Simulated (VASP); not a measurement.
# GaS in VASP: relaxation of cell and atoms with PBE+D3(BJ)

Aim: the relaxation of cell and atoms of GaS with PBE+D3(BJ).

All numbers are computed with VASP 6.6.1; they aren't measurements. Logs are shortened: lines on timing, memory, paths and dates and some standing lists are left out, and cuts for length are marked.

## 1. The slab as given

The cell holds a slab with vacuum, 4 atoms: a = 3.589 Å, b = 3.589 Å, c = 22.650 Å, α = 90.00°, β = 90.00°, γ = 120.00°.

## 2. Relaxation of cell and atoms, PBE+D3(BJ)

The input, INCAR:

```
PREC = Accurate
ENCUT = 600
EDIFF = 1E-7
ISMEAR = 0
SIGMA = 0.03
LREAL = False
LASPH = True
NELM = 80
ALGO = Normal
ISIF = 3
LWAVE = False
LCHARG = False
GGA = PE
IVDW = 12
IBRION = 2
NSW = 90
EDIFFG = -0.005
LATTICE_CONSTRAINTS = .TRUE. .TRUE. .FALSE.
KPAR = 4
```

The input, KPOINTS:

```
Automatic mesh
0
Gamma
  12 12 1
```

The input, POSCAR:

```
GaS                                     
1.0
    3.5891713201      0.0000000000      0.0000000000
   -1.7945856600      3.1083135391      0.0000000000
    0.0000000000      0.0000000000     22.6500000000
  S               Ga            
     2     2
Direct
     0.3333333300000021    0.6666666699999979    0.3975435695502986
     0.3333333300000021    0.6666666699999979    0.6024564304497012
     0.6666666699999979    0.3333333300000021    0.4458841951953111
     0.6666666699999979    0.3333333300000021    0.5541158048046889
```

Potentials or basis: VASP PAW PBE potentials, release 64 (S, Ga_d).

On the command line:

```sh
$ cat potpaw_PBE.64/S/POTCAR potpaw_PBE.64/Ga_d/POTCAR > POTCAR
$ mpirun -np 4 vasp_std > vasp.out
```

OUTCAR:

```text
PREC = Accurate
   ENCUT = 600
   EDIFF = 1E-7
   ISMEAR = 0
   LREAL = False
   LASPH = True
   NELM = 80
   ISIF = 3
   GGA = PE
   IVDW = 12
   IBRION = 2
   NSW = 90
   EDIFFG = -0.005
 IVDW          = 12

 ion  position               nearest neighbor table
   1  0.333  0.667  0.398-   3 2.34   3 2.34   3 2.34
   2  0.333  0.667  0.602-   4 2.34   4 2.34   4 2.34
   3  0.667  0.333  0.446-   1 2.34   1 2.34   1 2.34   4 2.45
   4  0.667  0.333  0.554-   2 2.34   2 2.34   2 2.34   3 2.45

  LATTYP: Found a hexagonal cell.
 ALAT       =     3.5891713201
 C/A-ratio  =     6.3106488880

  Lattice vectors:

 A1 = (   3.5891713201,   0.0000000000,   0.0000000000)
 A2 = (  -1.7945856600,   3.1083135391,   0.0000000000)
 A3 = (   0.0000000000,   0.0000000000,  22.6500000000)

Analysis of symmetry for initial positions (statically):
=====================================================================
 Subroutine PRICEL returns:
 Original cell was already a primitive cell.

 Routine SETGRP: Setting up the symmetry group for a
 hexagonal supercell.

 Subroutine GETGRP returns: Found 12 space group operations
 (whereof 12 operations were pure point group operations)
 out of a pool of 24 trial point group operations.

The static configuration has the point symmetry D_3h.

Analysis of symmetry for dynamics (positions and initial velocities):
=====================================================================
 Subroutine PRICEL returns:
 Original cell was already a primitive cell.

 Routine SETGRP: Setting up the symmetry group for a
 hexagonal supercell.

 Subroutine GETGRP returns: Found 12 space group operations
 (whereof 12 operations were pure point group operations)
 out of a pool of 24 trial point group operations.

The dynamic configuration has the point symmetry D_3h.

 Subroutine INISYM returns: Found 12 space group operations
 (whereof 12 operations are pure point group operations),
 and found     1 'primitive' translations

----------------------------------------------------------------------------------------

                                     Primitive cell

  volume of cell :     252.6895

  direct lattice vectors                    reciprocal lattice vectors
     3.589171320  0.000000000  0.000000000     0.278615845  0.160858933  0.000000000
    -1.794585660  3.108313539  0.000000000     0.000000000  0.321717866  0.000000000
     0.000000000  0.000000000 22.650000000     0.000000000  0.000000000  0.044150110

  length of vectors
     3.589171320  3.589171318 22.650000000     0.321717866  0.321717866  0.044150110

  position of ions in fractional coordinates (direct lattice)
     0.333333330  0.666666670  0.397543570
     0.333333330  0.666666670  0.602456430
     0.666666670  0.333333330  0.445884195
     0.666666670  0.333333330  0.554115805

  ion indices of the primitive-cell ions
   primitive index   ion index
                 1           1
                 2           2
                 3           3
                 4           4

----------------------------------------------------------------------------------------

 KPOINTS: Automatic mesh

Automatic generation of k-mesh.
 Grid dimensions read from file:
 generate k-points for:   12   12    1

 Generating k-lattice:

  Cartesian coordinates                     Fractional coordinates (reciprocal lattice)
     0.023217987  0.013404911  0.000000000     0.083333333  0.000000000  0.000000000
     0.000000000  0.026809822  0.000000000     0.000000000  0.083333333  0.000000000
     0.000000000  0.000000000  0.044150110     0.000000000  0.000000000  1.000000000

  Length of vectors
     0.026809822  0.026809822  0.044150110

  Shift w.r.t. Gamma in fractional coordinates (k-lattice)
     0.000000000  0.000000000  0.000000000

 Subroutine IBZKPT returns following result:
 ===========================================

 Found     19 irreducible k-points:

 Following reciprocal coordinates:
            Coordinates               Weight
  0.000000  0.000000  0.000000      1.000000
  0.083333 -0.000000  0.000000      6.000000
  0.166667  0.000000  0.000000      6.000000
  0.250000 -0.000000  0.000000      6.000000
  0.333333  0.000000  0.000000      6.000000
  0.416667 -0.000000  0.000000      6.000000
[... 11 lines left out ...]
  0.333333  0.250000  0.000000     12.000000
  0.333333  0.333333  0.000000      2.000000
   k-points           NKPTS =     19   k-points in BZ     NKDIM =     19   number of bands    NBANDS=     23
   number of dos      NEDOS =    301   number of ions     NIONS =      4
   total plane-waves  NPLWV = 172800
   dimension x,y,z NGX =    30 NGY =   30 NGZ =  192
   dimension x,y,z NGXF=    60 NGYF=   60 NGZF=  384
   ions per type =               2   2
   NGX,Y,Z   is equivalent  to a cutoff of  13.90, 13.90, 14.09 a.u.
   NGXF,Y,Z  is equivalent  to a cutoff of  27.79, 27.79, 28.18 a.u.
 SYSTEM =  unknown system
   PREC   = accura    normal or accurate (medium, high low for compatibility)
   ISTART =      0    job   : 0-new  1-cont  2-samecut
   ICHARG =      2    charge: 1-file 2-atom 10-const
   ISPIN  =      1    spin polarized calculation?
   LNONCOLLINEAR =      F non collinear calculations
   LSORBIT =      F    spin-orbit coupling
   LASPH  =      T    aspherical Exc in radial PAW
   ENCUT  =  600.0 eV  44.10 Ry    6.64 a.u.   7.17  7.17 45.24*2*pi/ulx,y,z
   NELM   =     80;   NELMIN=  2; NELMDL= -5     # of ELM steps
   EDIFF  = 0.1E-06   stopping-criterion for ELM
   LREAL  =      F    real-space projection
   EDIFFG = -.5E-02   stopping-criterion for IOM
   NSW    =     90    number of steps for IOM
   IBRION =      2    ionic relax: 0-MD 1-quasi-New 2-CG
   NFREE  =      1    steps in history (QN), initial steepest desc. (CG)
   ISIF   =      3    stress and relaxation
   ISYM   =      2    0-nonsym 1-usesym 2-fastsym
   POTIM  = 0.5000    time-step for ionic-motion
   TEBEG  =    0.0;   TEEND  =   0.0 temperature during run
   PSTRESS=    0.0 pullay stress
   NELECT =      38.0000    total number of electrons
   NUPDOWN=      -1.0000    fix difference up-down
   EMIN   =  10.00;   EMAX   =-10.00  energy-range for DOS
   EFERMI =   0.00;   METHOD = LEGACY
   ISMEAR =     0;   SIGMA  =   0.03  broadening in eV -4-tet -1-fermi 0-gaus
   EFERMI_NEDOS =   21; number of points for ismear=-14 and -15
   IALGO  =     38    algorithm
   IMIX   =      4    mixing-type and parameters
     AMIX     =   0.40;   BMIX     =  1.00
     AMIX_MAG =   1.60;   BMIX_MAG =  1.00
  volume/ion in A,a.u.               =      63.17       426.31
  Fermi-wavevector in a.u.,A,eV,Ry     =   0.870577  1.645151 10.311903  0.757904
  Thomas-Fermi vector in A             =   1.989562
   LORBIT       =      0    0 simple, 1 ext, 2 COOP (PROOUT), +10 PAW based schemes
   GGA     = PE    functional components
   LHFCALC =     F    Hartree Fock is set to
   AEXX    =    0.0000 exact exchange contribution
   IVDW    =    12    specifies the selected vdW correction
   LEPSILON=     F    determine dielectric tensor
   LRPA    =     F    only Hartree local field effects (RPA)
 conjugate gradient relaxation of ions
 non-spin polarized calculation
 Gauss-broadening in eV      SIGMA  =   0.03
  energy-cutoff  :      600.00
  volume of cell :      252.69
 maximum number of plane-waves:      8481
 NGX is ok and might be reduce to    30
   NGX = 15   NGY = 15   NGZ = 91

 number of electron      37.9999994 magnetization

 Free energy of the ion-electron system (eV)
  ---------------------------------------------------
  ext. energy  EPLUGINS =         0.00000000
  ---------------------------------------------------
  free energy    TOTEN  =       -16.65226752 eV

  energy without entropy =      -16.65226752  energy(sigma->0) =      -16.65226752

 E-fermi :  -2.8814     XC(G=0):  -3.6600

 val. band max:       -3.0254595313   @ k =   0.0833   0.0833   0.0000
 cond. band min:      -0.4632261832   @ k =   0.5000  -0.0000   0.0000
 fundamental gap:      2.5622333480
 Fermi energy:        -2.8813846353

 k-point     1 :       0.0000    0.0000    0.0000
  band No.  band energies     occupation
      1     -17.2534      2.00000
      2     -17.1281      2.00000
      3     -17.1281      2.00000
      4     -17.0736      2.00000
      5     -17.0736      2.00000
      6     -17.0450      2.00000
[... 15 lines left out ...]
     22       2.4073      0.00000
     23       2.4073      0.00000

 k-point     2 :       0.0833   -0.0000    0.0000
  band No.  band energies     occupation
      1     -17.2587      2.00000
      2     -17.1481      2.00000
      3     -17.1256      2.00000
      4     -17.1163      2.00000
      5     -17.0692      2.00000
      6     -17.0473      2.00000
[... 15 lines left out ...]
     22       2.0624      0.00000
     23       2.5406      0.00000

 k-point     3 :       0.1667    0.0000    0.0000
  band No.  band energies     occupation
      1     -17.2827      2.00000
      2     -17.1851      2.00000
      3     -17.1767      2.00000
      4     -17.1199      2.00000
      5     -17.0573      2.00000
      6     -17.0531      2.00000
[... 15 lines left out ...]
     22       2.2978      0.00000
     23       2.7775      0.00000

 k-point     4 :       0.2500   -0.0000    0.0000
  band No.  band energies     occupation
      1     -17.3250      2.00000
      2     -17.2458      2.00000
      3     -17.1854      2.00000
      4     -17.1147      2.00000
      5     -17.0608      2.00000
      6     -17.0409      2.00000
[... 15 lines left out ...]
     22       2.5688      0.00000
     23       2.5854      0.00000

 k-point     5 :       0.3333    0.0000    0.0000
  band No.  band energies     occupation
      1     -17.3653      2.00000
      2     -17.2909      2.00000
      3     -17.1843      2.00000
      4     -17.1121      2.00000
      5     -17.0683      2.00000
      6     -17.0245      2.00000
[... 15 lines left out ...]
     22       2.1721      0.00000
     23       2.2674      0.00000

 k-point     6 :       0.4167   -0.0000    0.0000
  band No.  band energies     occupation
      1     -17.3920      2.00000
      2     -17.3184      2.00000
      3     -17.1817      2.00000
      4     -17.1113      2.00000
      5     -17.0736      2.00000
      6     -17.0125      2.00000
[... 15 lines left out ...]
     22       1.7818      0.00000
     23       1.9593      0.00000

 k-point     7 :       0.5000   -0.0000    0.0000
  band No.  band energies     occupation
      1     -17.4013      2.00000
      2     -17.3277      2.00000
      3     -17.1807      2.00000
      4     -17.1113      2.00000
      5     -17.0755      2.00000
      6     -17.0081      2.00000
[... 223 lines left out ...]
     22       2.0272      0.00000
     23       2.5978      0.00000

 k-point    16 :       0.4167    0.1667    0.0000
  band No.  band energies     occupation
      1     -17.3973      2.00000
      2     -17.3284      2.00000
      3     -17.1794      2.00000
      4     -17.1227      2.00000
      5     -17.0646      2.00000
      6     -17.0146      2.00000
[... 15 lines left out ...]
     22       2.0988      0.00000
     23       2.5003      0.00000

 k-point    17 :       0.2500    0.2500    0.0000
  band No.  band energies     occupation
      1     -17.3866      2.00000
      2     -17.3190      2.00000
      3     -17.1807      2.00000
      4     -17.1251      2.00000
      5     -17.0586      2.00000
      6     -17.0206      2.00000
[... 15 lines left out ...]
     22       1.8192      0.00000
     23       3.0535      0.00000

 k-point    18 :       0.3333    0.2500    0.0000
  band No.  band energies     occupation
      1     -17.3948      2.00000
      2     -17.3288      2.00000
      3     -17.1788      2.00000
      4     -17.1289      2.00000
      5     -17.0557      2.00000
      6     -17.0201      2.00000
[... 15 lines left out ...]
     22       1.9553      0.00000
     23       2.8916      0.00000

 k-point    19 :       0.3333    0.3333    0.0000
  band No.  band energies     occupation
      1     -17.3959      2.00000
      2     -17.3313      2.00000
      3     -17.1781      2.00000
      4     -17.1318      2.00000
      5     -17.0503      2.00000
      6     -17.0253      2.00000
[... 15 lines left out ...]
     22       1.9898      0.00000
     23       2.7842      0.00000

------------------------ aborting loop because EDIFF is reached ----------------------------------------

 Edisp (eV)   -0.84102

 E8    (eV) :    -0.3705

  FORCE on cell =-STRESS in cart. coord.  units (eV):
  Direction    XX          YY          ZZ          XY          YZ          ZX
  --------------------------------------------------------------------------------------
  -------------------------------------------------------------------------------------
  Total      -0.00377    -0.00377    -0.04229    -0.00000    -0.00000    -0.00000
  in kB      -0.02393    -0.02393    -0.26813    -0.00000    -0.00000    -0.00000
  external pressure =       -0.11 kB  Pullay stress =        0.00 kB

 VOLUME and BASIS-vectors are now :
 -----------------------------------------------------------------------------
  energy-cutoff  :      600.00
  volume of cell :      252.69
      direct lattice vectors                 reciprocal lattice vectors
     3.589171320  0.000000000  0.000000000     0.278615845  0.160858933  0.000000000
    -1.794585660  3.108313539  0.000000000     0.000000000  0.321717866  0.000000000
     0.000000000  0.000000000 22.650000000     0.000000000  0.000000000  0.044150110

 POSITION                                       TOTAL-FORCE (eV/Angst)
 -----------------------------------------------------------------------------------
     -0.00000      2.07221      9.00436        -0.000000      0.000000      0.003623
     -0.00000      2.07221     13.64564        -0.000000      0.000000     -0.003623
      1.79459      1.03610     10.09928         0.000000     -0.000000      0.002528
      1.79459      1.03610     12.55072         0.000000     -0.000000     -0.002528
 -----------------------------------------------------------------------------------
    total drift:                                0.000003     -0.000001      0.000000

  FREE ENERGIE OF THE ION-ELECTRON SYSTEM (eV)
  ---------------------------------------------------
  free  energy   TOTEN  =       -17.4932881147 eV

  energy  without entropy=      -17.4932881147  energy(sigma->0) =      -17.49328811

 reached required accuracy - stopping structural energy minimisation
```

It took 80 s on 4 MPI ranks of Intel Xeon 6975P-C (Granite Rapids), shared host; peak memory 0.47 GiB.

Results:

```yaml
Free_energy: -17.4933 eV
Largest_force_after_relaxing: 0.004 eV/Å
Band_gap_on_the_k_mesh: 2.56 eV, indirect (least direct gap 2.74 eV)
Dispersion_energy_per_atom: -0.210 eV
```

Forces on the atoms (eV/Å):
```
S    0.000  0.000  0.004
S    0.000  0.000 -0.004
Ga   0.000  0.000  0.003
Ga   0.000  0.000 -0.003
```

Final structure:
```
S Ga
1.0
     3.58917    0.00000    0.00000
    -1.79459    3.10831    0.00000
     0.00000    0.00000   22.65000
S Ga
2 2
Direct
  0.33333 0.66667 0.39754
  0.33333 0.66667 0.60246
  0.66667 0.33333 0.44588
  0.66667 0.33333 0.55412
```

Levels at points of the mesh, in eV from the valence-band top:
```csv
k point,band 15,band 16,band 17,band 18,band 19,band 20,band 21,band 22,band 23
"(0.00, 0.00, 0.00)",-0.79,-0.79,-0.70,-0.70,-0.10,2.64,3.70,5.43,5.43
"(0.50, 0.00, 0.00)",-3.03,-2.09,-1.88,-1.83,-1.19,2.56,2.80,4.65,4.88
```

Caveat: the relaxation stopped at its first step, so nothing moved.
